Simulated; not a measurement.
CrPdO2 under changes of volume

One of the cells (11.296 Å³/atom); the others are scaled copies at fixed shape and fractional positions:

```xyz
4
Lattice="1.4721 0.8499 6.0194 -1.4721 0.8499 6.0194 0.0000 -1.6998 6.0194" Properties=species:S:1:pos:R:3 pbc="T T T"
Pd    0.0000    0.0000    0.0000
Cr    0.0000    0.0000    9.0291
O     0.0000    0.0000    2.0103
O     0.0000    0.0000   16.0478
```

The cell is a database's computed one.

```yaml
Program: an electronic-structure code
Functional: PBE
Potentials_or_basis: built-in PAW
Cutoff: "420 eV (not typed: the program's choice for these potentials)"
k_mesh: 10 × 10 × 10
Occupations: fermi-dirac, width 0.05 eV
Spin: collinear spin, ferromagnetic start
Starting_moments: "[0.0, 3.0, 0.0, 0.0] μB"
```

| volume (Å³/atom) | energy over the lowest point (meV/atom) | pressure (GPa) | moment (μB per cell) | largest force (eV/Å) |
| --- | --- | --- | --- | --- |
| 10.618 | 47.09 | 18.2 | 2.80 | 0.073 |
| 10.844 | 25.24 | 12.8 | 2.80 | 0.006 |
| 11.070 | ? | ? | ? | ? |
| 11.296 | 2.41 | 3.7 | 2.81 | 0.153 |
| 11.522 | 0.00 | -0.2 | 2.81 | 0.220 |
| 11.748 | 2.75 | -3.6 | 2.82 | 0.284 |
| 11.974 | 10.11 | -6.7 | 2.82 | 0.344 |

Question: What does the run at 11.070 Å³/atom give?

Answer: Energy over the lowest point 10.60 meV/atom; pressure 8.0 GPa; moment 2.81 μB per cell; largest force 0.082 eV/Å.

Worked out: A Birch-Murnaghan fit of order 3 (a polynomial in V^(-2/3)) to the other rows has its minimum at 11.51 Å³/atom with B0 = V·E''(V) = 187 GPa and B' = 4.7 at fixed shape and positions, which overstates the stiffness. It gives 10.60 meV/atom at 11.070 Å³/atom, against the run's 10.60, and -dE/dV = 8.0 GPa, against 8.0. A straight line through the other rows of the moment, of slope 0.0165 μB per Å³/atom, gives 2.81 μB, against the run's 2.81.

Energies are extrapolated to zero smearing.

Caveats: a cell with one magnetic atom can't hold antiferromagnetic order, which such compounds often take.

Cost: 7 timed runs behind this (PBE single point; inputs of 4 atoms) took 20 to 27 s of wall time each (median 23 s), on one thread of Intel Xeon at 2.3 GHz. Launch command: `dft run input.yaml --threads 1 --pin off --max-ram 3584MiB --backend cpu --events-out ev --progress --plain --runs-dir out`. The hosts were shared, so the times are rough. The program was a development build.
